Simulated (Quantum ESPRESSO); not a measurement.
# ZnSe (Stilleite) (F-43m) in Quantum ESPRESSO: a series of runs, part 4 of 5

Quantum ESPRESSO 7.5.

## 5. Phonons, PBE

Input file pw.in:

```
&CONTROL
  calculation = 'scf'
  prefix = 'pwscf'
  outdir = './tmp'
  pseudo_dir = './pseudo'
  tprnfor = .true.
  tstress = .true.
  disk_io = 'low'
/
&SYSTEM
  ibrav = 0
  nat = 2
  ntyp = 2
  ecutwfc = 70
  nbnd = 20
  occupations = 'smearing'
  smearing = 'fd'
  degauss = 0.00367493
/
&ELECTRONS
  conv_thr = 4d-10
  electron_maxstep = 120
  mixing_beta = 0.5
/
ATOMIC_SPECIES
Se    78.9710 Se_ONCV_PBE-1.2.upf
Zn    65.3800 Zn_ONCV_PBE-1.2.upf
CELL_PARAMETERS angstrom
   0.0000000000    2.8338000000    2.8338000000
   2.8338000000    0.0000000000    2.8338000000
   2.8338000000    2.8338000000    0.0000000000
ATOMIC_POSITIONS crystal
Se     0.7500000000    0.7500000000    0.7500000000
Zn     0.0000000000    0.0000000000    0.0000000000
K_POINTS automatic
6 6 6 1 1 1
```

Input file relax.in:

```
&CONTROL
  calculation = 'vc-relax'
  prefix = 'pwscf'
  outdir = './tmp'
  pseudo_dir = './pseudo'
  tprnfor = .true.
  tstress = .true.
  disk_io = 'low'
  nstep = 40
  forc_conv_thr = 0.0001
  etot_conv_thr = 1d-06
/
&SYSTEM
  ibrav = 0
  nat = 2
  ntyp = 2
  ecutwfc = 70
  nbnd = 20
  occupations = 'smearing'
  smearing = 'fd'
  degauss = 0.00367493
/
&ELECTRONS
  conv_thr = 4d-10
  electron_maxstep = 120
  mixing_beta = 0.5
/
&IONS
  ion_dynamics = 'bfgs'
/
&CELL
  cell_dynamics = 'bfgs'
  press = 0
  press_conv_thr = 0.2
/
ATOMIC_SPECIES
Se    78.9710 Se_ONCV_PBE-1.2.upf
Zn    65.3800 Zn_ONCV_PBE-1.2.upf
CELL_PARAMETERS angstrom
   0.0000000000    2.8338000000    2.8338000000
   2.8338000000    0.0000000000    2.8338000000
   2.8338000000    2.8338000000    0.0000000000
ATOMIC_POSITIONS crystal
Se     0.7500000000    0.7500000000    0.7500000000
Zn     0.0000000000    0.0000000000    0.0000000000
K_POINTS automatic
6 6 6 1 1 1
```

Input file scf2.in:

```
&CONTROL
  calculation = 'scf'
  prefix = 'pwscf'
  outdir = './tmp'
  pseudo_dir = './pseudo'
  tprnfor = .true.
  tstress = .true.
  disk_io = 'low'
/
&SYSTEM
  ibrav = 0
  nat = 2
  ntyp = 2
  ecutwfc = 70
  nbnd = 20
  occupations = 'fixed'
/
&ELECTRONS
  conv_thr = 1d-13
  electron_maxstep = 120
  mixing_beta = 0.5
  startingpot = 'file'
  startingwfc = 'file'
/
ATOMIC_SPECIES
Se    78.9710 Se_ONCV_PBE-1.2.upf
Zn    65.3800 Zn_ONCV_PBE-1.2.upf
CELL_PARAMETERS angstrom
   0.0000000000    2.8666815716    2.8666815716
   2.8666815716    0.0000000000    2.8666815716
   2.8666815716    2.8666815716    0.0000000000
ATOMIC_POSITIONS crystal
Se     0.7500000000    0.7500000000    0.7500000000
Zn     0.0000000000    0.0000000000    0.0000000000
K_POINTS automatic
6 6 6 1 1 1
```

Input file ph.in:

```
phonons of ZnSe
&INPUTPH
  prefix = 'pwscf'
  outdir = './tmp'
  tr2_ph = 1d-16
  fildyn = 'dyn'
  niter_ph = 60
  alpha_mix(1) = 0.7
  epsil = .true.
/
0.0000000000 0.0000000000 0.0000000000
```

Input file dynmat.in:

```
&INPUT
  fildyn = 'dyn'
  asr = 'crystal'
  lperm = .true.
  filout = 'dynmat.disp'
  fileig = 'dynmat.eig'
/
```

Input file dynmat_lo.in:

```
&INPUT
  fildyn = 'dyn'
  asr = 'crystal'
  filout = 'dynmat_lo.disp'
  fileig = 'dynmat_lo.eig'
  q(1) = 0
  q(2) = 0
  q(3) = 1
/
```

Potentials or basis: SG15 PBE 1.2.

The run is started by

```bash
OMP_NUM_THREADS=1 pw.x -in pw.in > pw.out
OMP_NUM_THREADS=1 pw.x -in relax.in > relax.out
OMP_NUM_THREADS=1 pw.x -in scf2.in > scf2.out
OMP_NUM_THREADS=1 ph.x -in ph.in > ph.out
OMP_NUM_THREADS=1 dynmat.x -in dynmat.in > dynmat.out
OMP_NUM_THREADS=1 dynmat.x -in dynmat_lo.in > dynmat_lo.out
```

pw.out:

```text
This program is part of the open-source Quantum ESPRESSO suite
     for quantum simulation of materials; please cite
[... 9 lines left out ...]
     --------------------
     sticks:   dense  smooth     PW     G-vecs:    dense   smooth      PW
     Sum        1111    1111    337                24309    24309    4015

     Using Slab Decomposition

     bravais-lattice index     =            0
     lattice parameter (alat)  =       7.5733  a.u.
     unit-cell volume          =     307.1384 (a.u.)^3
     number of atoms/cell      =            2
     number of atomic types    =            2
     number of electrons       =        26.00
     number of Kohn-Sham states=           20
     kinetic-energy cutoff     =      70.0000  Ry
     charge density cutoff     =     280.0000  Ry
     scf convergence threshold =      4.0E-10
     mixing beta               =       0.5000
     number of iterations used =            8  plain     mixing
     Exchange-correlation= PBE
                           (   1   4   3   4   0   0   0)

     celldm(1)=   7.573263  celldm(2)=   0.000000  celldm(3)=   0.000000
     celldm(4)=   0.000000  celldm(5)=   0.000000  celldm(6)=   0.000000

     crystal axes: (cart. coord. in units of alat)
               a(1) = (   0.000000   0.707107   0.707107 )
               a(2) = (   0.707107   0.000000   0.707107 )
               a(3) = (   0.707107   0.707107   0.000000 )

     reciprocal axes: (cart. coord. in units 2 pi/alat)
               b(1) = ( -0.707107  0.707107  0.707107 )
               b(2) = (  0.707107 -0.707107  0.707107 )
               b(3) = (  0.707107  0.707107 -0.707107 )

     PseudoPot. # 1 for Se read from file:
     Se_ONCV_PBE-1.2.upf
     Pseudo is Norm-conserving, Zval =  6.0
     Generated using ONCVPSP code by D. R. Hamann
     Using radial grid of  602 points,  6 beta functions with:
                l(1) =   0
                l(2) =   0
                l(3) =   1
                l(4) =   1
                l(5) =   2
                l(6) =   2

     PseudoPot. # 2 for Zn read from file:
     Zn_ONCV_PBE-1.2.upf
     Pseudo is Norm-conserving, Zval = 20.0
     Generated using ONCVPSP code by D. R. Hamann
     Using radial grid of  602 points,  6 beta functions with:
                l(1) =   0
                l(2) =   0
                l(3) =   1
                l(4) =   1
                l(5) =   2
                l(6) =   2

     atomic species   valence    mass     pseudopotential
     Se                6.00    78.97100     Se( 1.00)
     Zn               20.00    65.38000     Zn( 1.00)

     24 Sym. Ops. (no inversion) found

   Cartesian axes

     site n.     atom                  positions (alat units)
         1        Se     tau(   1) = (   1.0606602   1.0606602   1.0606602  )
         2        Zn     tau(   2) = (   0.0000000   0.0000000   0.0000000  )

     number of k points=    28  Fermi-Dirac smearing, width (Ry)=  0.0037
                       cart. coord. in units 2pi/alat
        k(    1) = (   0.0589256   0.0589256   0.0589256), wk =   0.0185185
        k(    2) = (   0.1767767   0.1767767  -0.0589256), wk =   0.0555556
        k(    3) = (   0.2946278   0.2946278  -0.1767767), wk =   0.0555556
        k(    4) = (  -0.2946278  -0.2946278   0.4124790), wk =   0.0555556
        k(    5) = (  -0.1767767  -0.1767767   0.2946278), wk =   0.0555556
        k(    6) = (  -0.0589256  -0.0589256   0.1767767), wk =   0.0555556
[... 20 lines left out ...]
        k(   27) = (   0.2946278   0.2946278   0.2946278), wk =   0.0185185
        k(   28) = (  -0.2946278  -0.2946278   0.8838835), wk =   0.0555556

     Dense  grid:    24309 G-vectors     FFT dimensions: (  45,  45,  45)

     Initial potential from superposition of free atoms

     starting charge      25.9594, renormalised to      26.0000
     Starting wfcs are random

     Self-consistent Calculation

     iteration #  1     ecut=    70.00 Ry     beta= 0.50
     Davidson diagonalization with overlap
     ethr =  1.00E-02,  avg # of iterations = 11.2

     Threshold (ethr) on eigenvalues was too large:
     Diagonalizing with lowered threshold

     Davidson diagonalization with overlap
     ethr =  3.98E-04,  avg # of iterations =  1.9

     total energy              =    -419.31595840 Ry
     estimated scf accuracy    <       0.09312049 Ry
[... 50 lines left out ...]
     iteration #  9     ecut=    70.00 Ry     beta= 0.50
     Davidson diagonalization with overlap
     ethr =  4.15E-11,  avg # of iterations =  2.0

     End of self-consistent calculation

          k = 0.0589 0.0589 0.0589 (  3041 PWs)   bands (ev):

  -118.2212 -72.3898 -72.3898 -72.3898  -6.1994   0.4789   0.4839   0.4839
     0.8432   0.8432   6.2738   6.9497   6.9497   8.9084  12.7567  12.9453
    12.9453  17.4042  18.0136  18.0136

          k = 0.1768 0.1768-0.0589 (  3025 PWs)   bands (ev):

  -118.2212 -72.3898 -72.3898 -72.3898  -5.9773   0.5018   0.5131   0.5268
     0.8343   0.8505   4.6438   6.2417   6.7849  10.0041  12.7328  13.2587
    13.7257  16.8096  17.6560  18.7465

          k = 0.2946 0.2946-0.1768 (  3027 PWs)   bands (ev):

  -118.2212 -72.3899 -72.3898 -72.3898  -5.5916   0.5583   0.5590   0.7038
     0.8441   0.8676   2.6988   5.7979   6.3261  10.0594  13.3500  13.5514
    14.7436  17.6897  17.8806  19.4858

          k =-0.2946-0.2946 0.4125 (  3039 PWs)   bands (ev):
[... 19 lines left out ...]
  -118.2212 -72.3898 -72.3898 -72.3898  -5.8715   0.4743   0.5561   0.5583
     0.8228   0.8614   4.4313   6.0665   6.0677  10.7140  11.5642  14.1885
    14.3908  15.7917  18.9255  19.7630

          k = 0.4125 0.1768-0.0589 (  3025 PWs)   bands (ev):

  -118.2212 -72.3898 -72.3898 -72.3898  -5.5526   0.5318   0.6031   0.6496
     0.8465   0.8752   3.2085   5.1115   5.7451  11.1305  11.9401  13.8206
    15.2816  17.0098  19.9481  20.5930

          k =-0.1768-0.4125 0.5303 (  3045 PWs)   bands (ev):
[... 7 lines left out ...]
  -118.2212 -72.3899 -72.3898 -72.3898  -5.4568   0.5777   0.5925   0.7324
     0.8450   0.8996   2.7721   4.6288   5.9215  11.2875  12.8225  13.6494
    15.0390  17.1191  19.2741  20.8519

          k = 0.0589-0.1768 0.2946 (  3021 PWs)   bands (ev):

  -118.2212 -72.3898 -72.3898 -72.3898  -5.7864   0.5145   0.5563   0.5715
     0.8292   0.8617   3.8751   5.6792   6.3896  10.6552  12.3556  13.8229
    14.1179  16.4574  18.5583  19.5226

          k = 0.5303 0.0589 0.0589 (  3033 PWs)   bands (ev):
[... 7 lines left out ...]
  -118.2212 -72.3899 -72.3898 -72.3898  -5.2064   0.5530   0.6956   0.7451
     0.8740   1.0667   2.3484   4.3390   4.8698  10.7465  11.6115  15.6593
    16.7938  18.0307  20.4826  21.2381

          k = 0.0589-0.4125 0.5303 (  3044 PWs)   bands (ev):

  -118.2212 -72.3899 -72.3898 -72.3898  -5.2558   0.5807   0.6508   0.8054
     0.8456   1.0811   2.3160   4.0156   5.3376  11.2055  13.1312  14.4979
    16.0036  16.6165  18.8987  22.0475

          k = 0.1768-0.2946 0.4125 (  3038 PWs)   bands (ev):

  -118.2212 -72.3899 -72.3898 -72.3898  -5.4488   0.5666   0.5872   0.7896
     0.8589   0.9220   2.2910   5.2752   5.9583  10.5840  12.8407  14.0398
    15.0680  17.8749  19.0502  20.1814

          k =-0.6482 0.0589 0.0589 (  3037 PWs)   bands (ev):

  -118.2212 -72.3899 -72.3898 -72.3898  -5.2090   0.5174   0.7185   0.7249
     0.8883   1.0151   2.3490   4.6835   4.9122  10.1880  10.7502  17.0227
    17.7008  18.1823  20.8106  21.3619

          k =-0.5303 0.1768-0.0589 (  3038 PWs)   bands (ev):

  -118.2212 -72.3899 -72.3898 -72.3898  -5.3371   0.5479   0.6544   0.7142
     0.8744   0.9429   2.6806   4.6347   5.1770  10.9582  11.7527  14.4951
    16.4852  17.7259  20.6233  21.1876

          k =-0.4125 0.0589 0.0589 (  3034 PWs)   bands (ev):

  -118.2212 -72.3898 -72.3898 -72.3898  -5.6084   0.4862   0.6176   0.6232
     0.8315   0.8739   3.5660   5.4423   5.5423  10.8235  11.2176  14.7451
    15.4921  16.4348  19.7042  21.2190

          k = 0.1768 0.1768 0.1768 (  3028 PWs)   bands (ev):
[... 37 lines left out ...]
  -118.2212 -72.3899 -72.3898 -72.3898  -5.2038   0.5873   0.6736   0.7903
     0.8411   1.1178   2.3416   4.1173   4.7280  11.8220  12.6165  14.1513
    15.4949  18.0351  20.3959  21.1609

          k =-0.7660 0.1768 0.1768 (  3053 PWs)   bands (ev):

  -118.2212 -72.3899 -72.3898 -72.3898  -5.2234   0.5639   0.6802   0.7668
     0.8669   1.0932   2.3117   4.0178   5.2530  10.6233  12.6181  15.5999
    16.1405  17.0537  19.2405  22.1231

          k = 0.2946 0.2946 0.2946 (  3034 PWs)   bands (ev):
[... 7 lines left out ...]
  -118.2212 -72.3899 -72.3898 -72.3898  -5.3799   0.5710   0.5995   0.8251
     0.8552   1.0169   2.0523   4.9617   5.9005  10.6908  12.8731  14.1638
    15.4904  18.0632  18.7913  19.6479

     the Fermi energy is     7.9227 ev

!    total energy              =    -419.34431214 Ry
     estimated scf accuracy    <          2.7E-10 Ry
     smearing contrib. (-TS)   =      -0.00000000 Ry
     internal energy E=F+TS    =    -419.34431214 Ry

     The total energy is F=E-TS. E is the sum of the following terms:
     one-electron contribution =    -353.61804937 Ry
     hartree contribution      =     179.50923974 Ry
     xc contribution           =     -40.62101484 Ry
     ewald contribution        =    -204.61448768 Ry

     convergence has been achieved in   9 iterations

     Forces acting on atoms (cartesian axes, Ry/au):

     atom    1 type  1   force =     0.00000000    0.00000000    0.00000000
     atom    2 type  2   force =     0.00000000    0.00000000    0.00000000

     Total force =     0.000000     Total SCF correction =     0.000000

     Computing stress (Cartesian axis) and pressure

          total   stress  (Ry/bohr**3)                   (kbar)     P=       21.13
   0.00014364  -0.00000000  -0.00000000           21.13       -0.00       -0.00
  -0.00000000   0.00014364  -0.00000000           -0.00       21.13       -0.00
  -0.00000000  -0.00000000   0.00014364           -0.00       -0.00       21.13

=------------------------------------------------------------------------------=
   JOB DONE.
=------------------------------------------------------------------------------=
```

Run time: 10 min. Hardware: 1 thread of Intel Xeon 6975P-C (Granite Rapids), shared host; peak memory 0.09 GiB.

What came out:

| Quantity | Value |
| --- | --- |
| Free energy | -5705.4806 eV |
| Relaxed volume | 23.56 Å³/atom |
| Relaxed cell | a = 4.054 Å, b = 4.054 Å, c = 4.054 Å, α = 60.00°, β = 60.00°, γ = 60.00° |
| Space group after relaxing (to 0.05 Å) | F-43m (No. 216) |
| Pressure after relaxing | 0.0 GPa |
| Electronic dielectric tensor (diagonal) | 7.42 |
| Born charges (mean of the diagonal) | Se -2.11; Zn +2.11 e |
| Highest phonon frequency at Γ, LO-TO splitting left out | 196 cm⁻¹ |
| Static dielectric tensor (diagonal) | 10.80 |

Step by step:
| step | energy change (eV) | largest force (eV/Å) | pressure (GPa) | volume (Å³) |
| --- | --- | --- | --- | --- |
| 1 | 0.0000 | 0.0000 | 2.11 | 45.51 |
| 2 | -0.0054 | 0.0000 | 1.43 | 46.01 |
| 3 | -0.0090 | 0.0000 | 0.70 | 46.55 |
| 4 | -0.0103 | 0.0000 | 0.03 | 47.10 |
| 5 | -0.0103 | 0.0000 | 0.00 | 47.12 |

Final structure:
```
CELL_PARAMETERS angstrom
0.00000 2.86668 2.86668
2.86668 0.00000 2.86668
2.86668 2.86668 0.00000
ATOMIC_POSITIONS crystal
Se 0.75000 0.75000 0.75000
Zn 0.00000 0.00000 0.00000
```

Phonon frequencies in cm⁻¹ (negative: imaginary):
```csv
q point,frequencies
"(0.000, 0.000, 0.000)",8 8 8 196 196 196
```

Electronic dielectric tensor:
```
7.42 0.00 0.00
0.00 7.42 0.00
0.00 0.00 7.42
```

Born effective charge tensors (e):
atom 1, Se
```
-2.11  0.00  0.00
 0.00 -2.11  0.00
 0.00  0.00 -2.11
```
atom 2, Zn
```
2.11 0.00 0.00
0.00 2.11 0.00
0.00 0.00 2.11
```

Optical modes at Γ, degenerate ones joined, polar ones without the macroscopic field:
| cm⁻¹ | components | symmetry | active in | IR intensity, summed ((D/Å)²/amu) |
| --- | --- | --- | --- | --- |
| 196 | 3 | T2 | IR and Raman | 8.61 |

Zone-centre frequencies without and with the macroscopic field along z (cm⁻¹):
```
                optical modes in rising order
       without                    196 196 196
with the field                    196 196 236
```

Static dielectric tensor, electrons and zone-centre modes:
```
10.80  0.00  0.00
 0.00 10.80  0.00
 0.00  0.00 10.80
```

[end of part 4 of 5]
